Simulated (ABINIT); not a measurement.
# Tl2S (P-1) in ABINIT: single point with PBE

Aim: the single point of Tl2S with PBE.

The COD entry that gives the cell may itself be a prediction, so a difference from it is no test against experiment.

Everything below comes from runs of ABINIT 10.8.3 (patched build). Logs are shortened: lines on timing, memory, paths and dates and some standing lists are left out, and cuts for length are marked. The log counts tension as positive stress, the text compression.

## Step 1: The cell of the first run

The typed cell holds 3 atoms: a = 4.047 Å, b = 4.086 Å, c = 6.027 Å, α = 91.06°, β = 88.51°, γ = 120.17°.

The cell comes from a database or a generator and needn't be the stable form of this composition.

## Step 2: Single point, PBE (cell strained at random)

File run.abi:

```
# Pseudopotentials
pp_dirpath "./"
pseudos "81_Tl_13_3.0_3.2_pbe_n_v1.0.psp8, 16_S_6_1.8_1.9_pbe_n_v1.0.psp8"

# Structure
acell 3*1.0 Angstrom
rprim
     4.0465470000    -0.0170870000     0.0523140000
    -2.0380720000     3.5409980000    -0.0377150000
     0.0783200000    -0.0199810000     6.0266520000
ntypat 2
znucl 81 16
natom 3
typat 1 1 2
xred
     0.6666666667     0.3333333333     0.2742000000
     0.3333333333     0.6666666667     0.7258000000
     0.0000000000     0.0000000000     0.0000000000
chkprim 0
chksymtnons 0
tolsym 1.0e-6

# Plane-wave basis
ecut 18.0

# k points
kptopt 1
ngkpt 6 6 4
nshiftk 1
shiftk 0.0 0.0 0.0

# Exchange and correlation
ixc 11

# Bands and occupations
nband 20
occopt 3
tsmear 0.05 eV

# SCF cycle
nstep 100
tolvrs 1.0e-10

# Output
iomode 3
prtwf 0
prtden 0
prteig 0
prtebands 0
enunit 2
```

Potentials or basis: SPMS NC PBE v1.0.

Started as:

```console
> abinit run.abi > log 2>&1
```

run.abo:

```text
.Version 10.8.3 of ABINIT
 Symmetries : space group P-1 (#  2); Bravais aP (primitive triclinic)
================================================================================
 Values of the parameters that define the memory need of the present run
     intxc =       0    ionmov =       0      iscf =       7    lmnmax =       6
     lnmax =       6     mgfft =      45  mpssoang =       3    mqgrid =    3001
     natom =       3  nloc_mem =       1    nspden =       1   nspinor =       1
    nsppol =       1      nsym =       2    n1xccc =    2501    ntypat =       2
    occopt =       3   xclevel =       2
       mpw =        2138          nfft =       40500          nkpt =          76
================================================================================
================================================================================

--------------------------------------------------------------------------------
------------- Echo of variables that govern the present computation ------------
--------------------------------------------------------------------------------
 -outvars: echo values of preprocessed input variables --------
            acell      1.8897261259E+00  1.8897261259E+00  1.8897261259E+00 Bohr
              amu      2.04383300E+02  3.20660000E+01
          chkprim           0
      chksymtnons           0
             ecut      1.80000000E+01 Hartree
           enunit           2
                       outvar_i_n : Printing only first  50 k-points.
              ixc          11
                       outvar_i_n : Printing only first  50 k-points.
         kptrlatt        6    0    0      0    6    0      0    0    4
          kptrlen      4.55589839E+01
            natom           3
            nband          20
            ngfft          30      30      45
             nkpt          76
            nstep         100
             nsym           2
           ntypat           2
                       prtocc : prtvol=0, do not print more k-points.
           occopt           3
           prtden           0
        prtebands           0
           prteig           0
            prtwf           0
            rprim      4.0465470000E+00 -1.7087000000E-02  5.2314000000E-02
                      -2.0380720000E+00  3.5409980000E+00 -3.7715000000E-02
                       7.8320000000E-02 -1.9981000000E-02  6.0266520000E+00
          spgroup           2
           tolsym      1.00000000E-06
           tolvrs      1.00000000E-10
           tsmear      1.83746611E-03 Hartree
            typat      1  1  2
                       outvars : Printing only first  50 k-points.
           xangst      2.0398160109E+00  1.1634625430E+00  1.6748123117E+00
                       4.6978989131E-02  2.3404674570E+00  4.3664386883E+00
                       0.0000000000E+00  0.0000000000E+00  0.0000000000E+00
            xcart      3.8546936078E+00  2.1986255641E+00  3.1649365815E+00
                       8.8777423129E-02  4.4228425003E+00  8.2513732664E+00
                       0.0000000000E+00  0.0000000000E+00  0.0000000000E+00
             xred      6.6666666670E-01  3.3333333330E-01  2.7420000000E-01
                       3.3333333330E-01  6.6666666670E-01  7.2580000000E-01
                       0.0000000000E+00  0.0000000000E+00  0.0000000000E+00
            znucl       81.00000   16.00000

================================================================================

 chkinp: Checking input parameters for consistency.

================================================================================
== DATASET  1 ==================================================================

--- !DatasetInfo
iteration_state: {dtset: 1, }
dimensions: {natom: 3, nkpt: 76, mband: 20, nsppol: 1, nspinor: 1, nspden: 1, mpw: 2138, }
cutoff_energies: {ecut:  18.0, pawecutdg:  -1.0, }
electrons: {nelect:   3.20000000E+01, charge:   0.00000000E+00, occopt:   3.00000000E+00, tsmear:   1.83746611E-03, }
meta: {optdriver: 0, ionmov: 0, optcell: 0, iscf: 7, paral_kgb: 0, }
...

 Exchange-correlation functional for the present dataset will be:
  GGA: Perdew-Burke-Ernzerhof functional - ixc=11
  J.P.Perdew, K.Burke, M.Ernzerhof, PRL 77, 3865 (1996)

 Real(R)+Recip(G) space primitive vectors, cartesian coordinates (Bohr,Bohr^-1):
 R(1)=  7.6468656 -0.0322898  0.0988591  G(1)=  0.1311099  0.0754467 -0.0014537
 R(2)= -3.8513979  6.6915164 -0.0712710  G(2)=  0.0006263  0.1498086  0.0004885
 R(3)=  0.1480034 -0.0377586 11.3887217  G(3)= -0.0011342  0.0002826  0.0878218
 Unit cell volume ucvol=  5.8123087E+02 bohr^3
 Angles (23,13,12)=  9.10648946E+01  8.85139857E+01  1.20168837E+02 degrees

 getcut: wavevector=  0.0000  0.0000  0.0000  ngfft=  30  30  45
         ecut(hartree)=     18.000   => boxcut(ratio)=   2.02345

--- Pseudopotential description ------------------------------------------------
- pspini: atom type   1  psp file is ./81_Tl_13_3.0_3.2_pbe_n_v1.0.psp8
    8   11    2    4       600   0.00000      pspcod,pspxc,lmax,lloc,mmax,r2well
    5.99000000000000    7.00000000000000    0.00000000000000   rchrg,fchrg,qchrg
     nproj     2     2     2
     extension_switch     1

- pspini: atom type   2  psp file is ./16_S_6_1.8_1.9_pbe_n_v1.0.psp8
    8   11    2    4       600   0.00000      pspcod,pspxc,lmax,lloc,mmax,r2well
    5.99000000000000    6.00000000000000    0.00000000000000   rchrg,fchrg,qchrg
     nproj     2     2     2
     extension_switch     1

   3.32523705E+03                                ecore*ucvol(ha*bohr**3)
--------------------------------------------------------------------------------

================================================================================

--- !BeginCycle
iteration_state: {dtset: 1, }
solver: {iscf: 7, nstep: 100, nline: 4, wfoptalg: 0, }
tolerances: {tolvrs: 1.00E-10, }
...

     iter   Etot(hartree)      deltaE(h)  residm     vres2
 ETOT  1  -122.94931372856    -1.229E+02 7.111E-02 1.842E+02
 ETOT  2  -123.08672681548    -1.374E-01 4.304E-03 2.905E+01
 ETOT  3  -123.09839689256    -1.167E-02 4.053E-03 1.255E+00
 ETOT  4  -123.09859442925    -1.975E-04 1.204E-03 3.698E-02
 ETOT  5  -123.09860251348    -8.084E-06 7.572E-04 5.779E-03
 ETOT  6  -123.09860448295    -1.969E-06 3.383E-04 2.013E-03
 ETOT  7  -123.09860477749    -2.945E-07 3.852E-04 1.507E-05
 ETOT  8  -123.09860478031    -2.829E-09 2.168E-04 2.463E-06
 ETOT  9  -123.09860478061    -2.933E-10 1.924E-04 2.076E-07
 ETOT 10  -123.09860478063    -2.645E-11 9.007E-05 1.807E-08
 ETOT 11  -123.09860478064    -5.500E-12 7.046E-05 1.784E-09
 ETOT 12  -123.09860478064    -9.237E-13 5.693E-05 3.324E-11

 At SCF step   12       vres2   =  3.32E-11 < tolvrs=  1.00E-10 =>converged.

 Cartesian components of stress tensor (hartree/bohr^3)
  sigma(1 1)= -1.34470015E-04  sigma(3 2)= -1.02556643E-05
  sigma(2 2)= -1.18259920E-04  sigma(3 1)=  1.79905977E-05
  sigma(3 3)= -1.06605715E-04  sigma(2 1)=  9.85509684E-06

--- !ResultsGS
iteration_state: {dtset: 1, }
comment   : Summary of ground state results
lattice_vectors:
- [  7.6468656,  -0.0322898,   0.0988591, ]
- [ -3.8513979,   6.6915164,  -0.0712710, ]
- [  0.1480034,  -0.0377586,  11.3887217, ]
lattice_lengths: [   7.64757,    7.72106,   11.38975, ]
lattice_angles: [ 91.065,  88.514, 120.169, ] # degrees, (23, 13, 12)
lattice_volume:   5.8123087E+02
convergence: {deltae: -9.237E-13, res2:  3.324E-11, residm:  5.693E-05, diffor: null, }
etotal    :  -1.23098605E+02
entropy   :   0.00000000E+00
fermie    :   1.45684481E-01
cartesian_stress_tensor: # hartree/bohr^3
- [ -1.34470015E-04,   9.85509684E-06,   1.79905977E-05, ]
- [  9.85509684E-06,  -1.18259920E-04,  -1.02556643E-05, ]
- [  1.79905977E-05,  -1.02556643E-05,  -1.06605715E-04, ]
pressure_GPa:   3.5240E+00
xred      :
- [  6.6667E-01,   3.3333E-01,   2.7420E-01, Tl]
- [  3.3333E-01,   6.6667E-01,   7.2580E-01, Tl]
- [  0.0000E+00,   0.0000E+00,   0.0000E+00,  S]
cartesian_forces: # hartree/bohr
- [ -1.02897740E-03,   4.49577950E-04,   3.62372189E-03, ]
- [  1.02897740E-03,  -4.49577950E-04,  -3.62372189E-03, ]
- [ -0.00000000E+00,  -0.00000000E+00,  -0.00000000E+00, ]
force_length_stats: {min:   0.00000000E+00, max:   3.79371521E-03, mean:   2.52914348E-03, }
...

 Integrated electronic density in atomic spheres:
 ------------------------------------------------
 Atom  Sphere_radius  Integrated_density
    1        2.00000          9.19090372
    2        2.00000          9.19090372
    3        2.00000          3.83909019
================================================================================

 ----iterations are completed or convergence reached----

 Mean square residual over all n,k,spin=   12.348E-08; max=  56.925E-06
 reduced coordinates (array xred) for    3 atoms
       0.666666666700      0.333333333300      0.274200000000
       0.333333333300      0.666666666700      0.725800000000
       0.000000000000      0.000000000000      0.000000000000
 rms dE/dt=  1.9949E-02; max dE/dt=  4.1100E-02; dE/dt below (all hartree)
    1       0.007524730620     -0.006713093279     -0.041100292655
    2      -0.007524730620      0.006713093279      0.041100292655
    3       0.000000000000      0.000000000000      0.000000000000

 cartesian coordinates (angstrom) at end:
    1      2.03981601086949     1.16346254301473     1.67481231173633
    2      0.04697898913051     2.34046745698527     4.36643868826367
    3      0.00000000000000     0.00000000000000     0.00000000000000

 cartesian forces (hartree/bohr) at end:
    1     -0.00102897739917     0.00044957794959     0.00362372188513
    2      0.00102897739917    -0.00044957794959    -0.00362372188513
    3     -0.00000000000000    -0.00000000000000    -0.00000000000000
 frms,max,avg= 1.7883745E-03 3.6237219E-03   0.000E+00  0.000E+00  0.000E+00 h/b

 cartesian forces (eV/Angstrom) at end:
    1     -0.05291214528768     0.02311822767511     0.18633927141898
    2      0.05291214528768    -0.02311822767511    -0.18633927141898
    3     -0.00000000000000    -0.00000000000000    -0.00000000000000
 frms,max,avg= 9.1961914E-02 1.8633927E-01   0.000E+00  0.000E+00  0.000E+00 e/A
 length scales=  1.889726125908  1.889726125908  1.889726125908 bohr
              =  1.000000000000  1.000000000000  1.000000000000 angstroms
 Fermi (or HOMO) energy (hartree) =   0.14568   Average Vxc (hartree)=  -0.35604
 Eigenvalues (hartree) for nkpt=  76  k points:
 kpt#   1, nband= 20, wtk=  0.00694, kpt=  0.0000  0.0000  0.0000 (reduced coord)
  -0.33737   -0.26908   -0.26881   -0.26857   -0.26807   -0.26768   -0.26455   -0.26443
  -0.26417   -0.26091   -0.26085   -0.08946   -0.08197    0.08407    0.08723    0.17409
   0.17925    0.29056    0.29478    0.40769
      occupation numbers for kpt#   1
   2.00000    2.00000    2.00000    2.00000    2.00000    2.00000    2.00000    2.00000
   2.00000    2.00000    2.00000    2.00000    2.00000    2.00000    2.00000    0.00000
   0.00000    0.00000    0.00000    0.00000
 prteigrs : prtvol=0 or 1, do not print more k-points.

 Fermi (or HOMO) energy (eV) =   3.96428   Average Vxc (eV)=  -9.68827
 Eigenvalues (   eV  ) for nkpt=  76  k points:
 kpt#   1, nband= 20, wtk=  0.00694, kpt=  0.0000  0.0000  0.0000 (reduced coord)
  -9.18019   -7.32208   -7.31456   -7.30807   -7.29451   -7.28391   -7.19888   -7.19549
  -7.18838   -7.09974   -7.09812   -2.43440   -2.23063    2.28759    2.37373    4.73730
   4.87760    7.90652    8.02124   11.09379
 prteigrs : prtvol=0 or 1, do not print more k-points.

--- !EnergyTerms
iteration_state     : {dtset: 1, }
comment             : Components of total free energy in Hartree
kinetic             :  5.36991222556395E+01
hartree             :  2.03379358636144E+01
xc                  : -3.59600479771320E+01
Ewald energy        : -8.87513494701812E+01
psp_core            :  5.72102624670915E+00
local_psp           : -6.24239487643738E+01
non_local_psp       : -1.57212149267229E+01
internal            : -1.23098476772447E+02
'-kT*entropy'       : -1.28008192955023E-04
total_energy        : -1.23098604780640E+02
total_energy_eV     : -3.34968368102736E+03
band_energy         : -5.80947139523204E+00
...

 Cartesian components of stress tensor (hartree/bohr^3)
  sigma(1 1)= -1.34470015E-04  sigma(3 2)= -1.02556643E-05
  sigma(2 2)= -1.18259920E-04  sigma(3 1)=  1.79905977E-05
  sigma(3 3)= -1.06605715E-04  sigma(2 1)=  9.85509684E-06

-Cartesian components of stress tensor (GPa)         [Pressure=  3.5240E+00 GPa]
- sigma(1 1)= -3.95624444E+00  sigma(3 2)= -3.01732060E-01
- sigma(2 2)= -3.47932697E+00  sigma(3 1)=  5.29301660E-01
- sigma(3 3)= -3.13644841E+00  sigma(2 1)=  2.89946959E-01

== END DATASET(S) ==============================================================
================================================================================

 -outvars: echo values of variables after computation  --------
            acell      1.8897261259E+00  1.8897261259E+00  1.8897261259E+00 Bohr
           etotal     -1.2309860478E+02
            fcart     -1.0289773992E-03  4.4957794959E-04  3.6237218851E-03
                       1.0289773992E-03 -4.4957794959E-04 -3.6237218851E-03
                      -0.0000000000E+00 -0.0000000000E+00 -0.0000000000E+00
            rprim      4.0465470000E+00 -1.7087000000E-02  5.2314000000E-02
                      -2.0380720000E+00  3.5409980000E+00 -3.7715000000E-02
                       7.8320000000E-02 -1.9981000000E-02  6.0266520000E+00
           strten     -1.3447001536E-04 -1.1825992012E-04 -1.0660571473E-04
                      -1.0255664276E-05  1.7990597749E-05  9.8550968375E-06
           xangst      2.0398160109E+00  1.1634625430E+00  1.6748123117E+00
                       4.6978989131E-02  2.3404674570E+00  4.3664386883E+00
                       0.0000000000E+00  0.0000000000E+00  0.0000000000E+00
             xred      6.6666666670E-01  3.3333333330E-01  2.7420000000E-01
                       3.3333333330E-01  6.6666666670E-01  7.2580000000E-01
                       0.0000000000E+00  0.0000000000E+00  0.0000000000E+00
 Calculation completed.
```

Run time: 88 s. Hardware: 1 thread of Arm Neoverse V2, shared host; peak memory 0.11 GiB.

Results:

| Quantity | Value |
| --- | --- |
| Free energy | -3349.6837 eV |
| Pressure | 3.5 GPa |
| Largest force | 0.195 eV/Å |
| Band gap on the k mesh | none (metal or under the smearing width) |
| Valence electrons inside the program's atomic spheres | Tl 9.19; S 3.84 |

Forces on the atoms (eV/Å):
```
Tl  -0.053  0.023  0.186
Tl   0.053 -0.023 -0.186
S    0.000  0.000  0.000
```

Stress tensor (GPa, compression positive):
```
 3.96 -0.29 -0.53
-0.29  3.48  0.30
-0.53  0.30  3.14
```

Levels at points of the mesh, in eV from the Fermi level:
```tsv
k point	band 13	band 14	band 15	band 16	band 17	band 18	band 19	band 20
(0.00, 0.00, 0.00)	-6.19	-1.68	-1.59	0.77	0.91	3.94	4.06	7.13
(0.50, 0.00, 0.00)	-4.35	-3.22	-2.56	-1.85	-0.16	3.58	3.71	4.65
(0.00, 0.50, 0.00)	-4.38	-3.24	-2.47	-1.88	-0.13	3.62	3.76	4.77
(0.50, 0.50, 0.00)	-4.51	-3.22	-2.47	-1.81	0.00	3.58	3.69	4.69
(0.00, 0.00, 0.50)	-3.76	-1.72	-1.62	-1.53	3.80	4.21	4.66	4.78
(0.50, 0.00, 0.50)	-5.37	-3.98	-2.38	-0.43	0.59	2.77	2.87	3.91
(0.00, 0.50, 0.50)	-5.39	-3.99	-2.31	-0.43	0.64	2.90	2.93	3.98
(0.50, 0.50, 0.50)	-5.34	-3.98	-2.31	-0.59	0.59	2.91	3.14	4.26
```
